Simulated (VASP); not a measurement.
# Li2H2Pd (I4/mmm) in VASP: further runs, part 2 of 2

VASP 6.6.1. Earlier steps stand in the parts before.

**4. Relaxation of cell and atoms, PBE+D4**

Input file run.py:

```python
from ase.calculators.vasp import Vasp
from ase.filters import FrechetCellFilter
from ase.io import read
from ase.optimize import BFGS

atoms = read('Li2H2Pd.cif', primitive_cell=True, subtrans_included=False)
calc = Vasp(
    directory='calc',
    xc='pbe',
    pp='PBE',
    setups='recommended',
    prec='Accurate',
    encut=600,
    ediff=1e-07,
    ismear=-1,
    sigma=0.05,
    lreal=False,
    lasph=True,
    nelm=80,
    algo='Normal',
    isif=2,
    lwave=False,
    lcharg=False,
    ivdw=13,
    kpts=[12, 12, 12],
    gamma=True,
)
atoms.calc = calc
opt = BFGS(FrechetCellFilter(atoms), trajectory='relax.traj')
converged = opt.run(fmax=0.02, steps=40)
print('converged:', converged)

print('energy (eV):', atoms.get_potential_energy())
print('free energy (eV):', atoms.get_potential_energy(force_consistent=True))
print('forces (eV/A):')
print(atoms.get_forces())
print('stress (eV/A^3, Voigt):', atoms.get_stress())
print('Fermi level (eV):', calc.get_fermi_level())
print('cell (A, degrees):', atoms.cell.cellpar())
print('volume (A^3):', atoms.get_volume())
print('scaled positions:')
print(atoms.get_scaled_positions())
```

Input file Li2H2Pd.cif:

```cif
data_Li2H2Pd
_cell_length_a 3.07885906
_cell_length_b 3.07885906
_cell_length_c 10.23754610
_cell_angle_alpha 90.00000000
_cell_angle_beta 90.00000000
_cell_angle_gamma 90.00000000
_space_group_name_H-M_alt 'I4/mmm'
_space_group_name_Hall '-I 4 2'
_space_group_IT_number 139
loop_
_space_group_symop_operation_xyz
'x,y,z'
'-x,-y,-z'
'-y,x,z'
'y,-x,-z'
'-x,-y,z'
'x,y,-z'
'y,-x,z'
'-y,x,-z'
'x,-y,-z'
'-x,y,z'
'-y,-x,-z'
'y,x,z'
'-x,y,-z'
'x,-y,z'
'y,x,-z'
'-y,-x,z'
'x+1/2,y+1/2,z+1/2'
'-x+1/2,-y+1/2,-z+1/2'
'-y+1/2,x+1/2,z+1/2'
'y+1/2,-x+1/2,-z+1/2'
'-x+1/2,-y+1/2,z+1/2'
'x+1/2,y+1/2,-z+1/2'
'y+1/2,-x+1/2,z+1/2'
'-y+1/2,x+1/2,-z+1/2'
'x+1/2,-y+1/2,-z+1/2'
'-x+1/2,y+1/2,z+1/2'
'-y+1/2,-x+1/2,-z+1/2'
'y+1/2,x+1/2,z+1/2'
'-x+1/2,y+1/2,-z+1/2'
'x+1/2,-y+1/2,z+1/2'
'y+1/2,x+1/2,-z+1/2'
'-y+1/2,-x+1/2,z+1/2'
loop_
_atom_site_label
_atom_site_type_symbol
_atom_site_symmetry_multiplicity
_atom_site_Wyckoff_symbol
_atom_site_fract_x
_atom_site_fract_y
_atom_site_fract_z
_atom_site_occupancy
Pd1 Pd 2 a 0.0000000000 0.0000000000 0.0000000000 1
Li1 Li 4 e 0.0000000000 0.0000000000 0.3548294500 1
H1 H 4 e 0.0000000000 0.0000000000 0.1633387200 1
```

Potentials or basis: VASP PAW PBE potentials, release 64 (Pd, Li_sv, H).

Run with:

```sh
$ python run.py
```

Log:

```text
Step     Time          Energy          fmax
BFGS:    0 --:--:--      -18.718508        0.105805
BFGS:    1 --:--:--      -18.718868        0.100198
BFGS:    2 --:--:--      -18.722509        0.047544
BFGS:    3 --:--:--      -18.722576        0.045843
BFGS:    4 --:--:--      -18.723081        0.018758
converged: True
energy (eV): -18.721137010000003
free energy (eV): -18.72308121
forces (eV/A):
[[-0.          0.          0.        ]
 [ 0.         -0.         -0.00944344]
 [ 0.          0.          0.00944344]
 [-0.         -0.          0.01886629]
 [ 0.          0.         -0.01886629]]
stress (eV/A^3, Voigt): [ 0.00138002  0.00138002  0.00178424 -0.          0.          0.        ]
Fermi level (eV): 4.46028749
cell (A, degrees): [  5.53240887   5.53240887   5.53240887 147.80403175 147.80403175
  46.17473896]
volume (A^3): 47.905671094722656
scaled positions:
[[0.00000000e+00 0.00000000e+00 0.00000000e+00]
 [3.52039914e-01 3.52039914e-01 1.90522240e-17]
 [6.47960086e-01 6.47960086e-01 6.95344767e-18]
 [1.63995494e-01 1.63995494e-01 0.00000000e+00]
 [8.36004506e-01 8.36004506e-01 6.62098015e-17]]
```

OUTCAR:

```text
ENCUT = 600.000000
   EDIFF = 1.00e-07
   GGA = PE
   PREC = Accurate
   ISIF = 2
   ISMEAR = -1
   NELM = 80
   IVDW = 13
   LASPH = .TRUE.
   LREAL = .FALSE.

 ion  position               nearest neighbor table
   1  0.000  0.000  0.000-   4 1.67   5 1.67   3 2.64   3 2.64   3 2.64   3 2.64   2 2.64   2 2.64
                             2 2.64   2 2.64
   2  0.352  0.352  0.000-   1 2.64   1 2.64   1 2.64   1 2.64
[... 604 lines left out ...]
  energy-cutoff  :      600.00
  volume of cell :       47.91
      direct lattice vectors                 reciprocal lattice vectors
    -1.534031031  1.534031031  5.089306978    -0.000000000  0.325938648  0.098245204
     1.534031031 -1.534031031  5.089306978     0.325938648  0.000000000  0.098245204
     1.534031031  1.534031031 -5.089306978     0.325938648  0.325938648  0.000000000

 POSITION                                       TOTAL-FORCE (eV/Angst)
 -----------------------------------------------------------------------------------
      0.00000      0.00000      0.00000        -0.000000      0.000000      0.000000
      0.00000      0.00000      3.58328         0.000000     -0.000000     -0.009443
      0.00000      0.00000      6.59534         0.000000      0.000000      0.009443
      0.00000      0.00000      1.66925        -0.000000     -0.000000      0.018866
      0.00000      0.00000      8.50937         0.000000      0.000000     -0.018866
 -----------------------------------------------------------------------------------
    total drift:                                0.000000      0.000000      0.000000

  FREE ENERGIE OF THE ION-ELECTRON SYSTEM (eV)
  ---------------------------------------------------
  free  energy   TOTEN  =       -18.7230812130 eV

  energy  without entropy=      -18.7191928270  energy(sigma->0) =      -18.72113702
```

INCAR:

```text
ENCUT = 600.000000
SIGMA = 0.050000
EDIFF = 1.00e-07
ALGO = Normal
GGA = PE
PREC = Accurate
ISIF = 2
ISMEAR = -1
NELM = 80
IVDW = 13
LASPH = .TRUE.
LCHARG = .FALSE.
LWAVE = .FALSE.
LREAL = .FALSE.
```

It took 17 min on 1 thread of Intel Xeon 6975P-C (Granite Rapids), shared host; peak memory 0.41 GiB.

What came out:

```
Free energy                            : -18.7231 eV
Relaxed volume                         : 9.58 Å³/atom
Relaxed cell                           : a = 5.532 Å, b = 5.532 Å, c = 5.532 Å, α = 147.80°, β = 147.80°, γ = 46.17°
Space group after relaxing (to 0.05 Å) : I4/mmm (No. 139)
Energy gained by relaxing              : 0.9 meV/atom
Ionic steps                            : 5
Pressure after relaxing                : -0.2 GPa
Largest force after relaxing           : 0.019 eV/Å
Band gap on the k mesh                 : none (metal or under the smearing width)
Dispersion energy per atom             : -0.151 eV
```

Forces in eV/Å, atoms in the order of the input:
```
Pd   0.000  0.000  0.000
Li   0.000  0.000 -0.009
Li   0.000  0.000  0.009
H    0.000  0.000  0.019
H    0.000  0.000 -0.019
```

The path:
```
step  energy change (eV)  largest force (eV/Å)  pressure (GPa)  volume (Å³)
   1              0.0000                0.1058           -0.59        48.52
   2             -0.0004                0.1002           -0.60        48.51
   3             -0.0039                0.0258           -0.62        48.16
   4             -0.0040                0.0218           -0.60        48.15
   5             -0.0045                0.0189           -0.24        47.91
```

Final structure:
```xyz
5
Lattice="-1.5340 1.5340 5.0893 1.5340 -1.5340 5.0893 1.5340 1.5340 -5.0893" Properties=species:S:1:pos:R:3 pbc="T T T"
Pd    0.0000    0.0000    0.0000
Li    0.0000    0.0000    3.5833
Li    0.0000    0.0000    6.5953
H     0.0000    0.0000    1.6692
H     0.0000    0.0000    8.5094
```

Caveat: the cutoff is under 1.25 times the usual one of these potentials, so pressure, stress and relaxed cells hold a basis-set (Pulay) error; pairwise dispersion overbinds metals, which lowers pressure and volume.

**5. Electrostatic potential, rSCAN**

Input file INCAR:

```
SYSTEM = Li2H2Pd
PREC = Accurate
ENCUT = 250
EDIFF = 1E-6
ISMEAR = 0
SIGMA = 0.5
LREAL = On
LASPH = .True.
NELM = 100
ALGO = Normal
ISIF = 2
LWAVE = .False.
LCHARG = .True.
METAGGA = RSCAN
LMIXTAU = .True.
LVHAR = .True.
```

Input file KPOINTS:

```
regular mesh
0
Gamma
  12 12 12
  0 0 0
```

Input file POSCAR:

```
Li2H2Pd
1.0
   -1.5394295300      1.5394295300      5.1187730500
    1.5394295300     -1.5394295300      5.1187730500
    1.5394295300      1.5394295300     -5.1187730500
Pd Li H
1 2 2
Direct
    0.0000000000      0.0000000000      0.0000000000
    0.3548294500      0.3548294500      0.0000000000
    0.6451705500      0.6451705500      0.0000000000
    0.1633387200      0.1633387200      0.0000000000
    0.8366612800      0.8366612800      0.0000000000
```

Run with:

```sh
$ cat potpaw_PBE.64/Pd/POTCAR potpaw_PBE.64/Li_sv/POTCAR potpaw_PBE.64/H/POTCAR > POTCAR
$ mpirun -np 1 vasp_std > vasp.out
```

Wall time 5.2 min (1 thread of Intel Xeon 6975P-C (Granite Rapids), shared host); peak memory 0.19 GiB.

The run converged, but a check on its numbers failed (symmetry, net force, bounds or a known fault of this set-up), so they aren't taken as properties of the crystal.

Caveat: the cutoff lies under the usual one of these potentials, so the numbers hold a large basis-set error; the PAW data sets were made with another functional, which shifts forces and pressure a little.

**6. The runs side by side**

| task | level | potentials or basis | cell | cutoff (eV) | smearing | further INCAR settings | optimiser | gap on the mesh (eV) | pressure (GPa) | largest force (eV/Å) |
| --- | --- | --- | --- | --- | --- | --- | --- | --- | --- | --- |
| single point | PBE | VASP PAW PBE potentials, release 64 (Pd_GW, Li_GW, H_GW) | as given | 550 | gaussian 0.05 eV | ALGO = Normal; EDIFF = 1e-07 | - | none | 1.7 | 0.11 |
| single point | PBE | VASP PAW PBE potentials, release 64 (Pd_GW, Li_GW, H_GW) | as given | 550 | gaussian 0.05 eV | ALGO = Normal; EDIFF = 1.00e-06 | - | none | 1.7 | 0.11 |
| relaxation of cell and atoms | PBE+D4 | VASP PAW PBE potentials, release 64 (Pd, Li_sv, H) | relaxed | 600 | fermi-dirac 0.05 eV | ALGO = Normal; EDIFF = 1.00e-07 | BFGS | none | -0.2 | 0.02 |

Alike in all rows: no spin polarisation; k mesh 12 × 12 × 12.

Caveats: the cutoff is under 1.25 times the usual one of these potentials, so pressure, stress and relaxed cells hold a basis-set (Pulay) error (some runs); pairwise dispersion overbinds metals, which lowers pressure and volume (some runs).

Absolute energies hang on the potentials; compare differences alone.
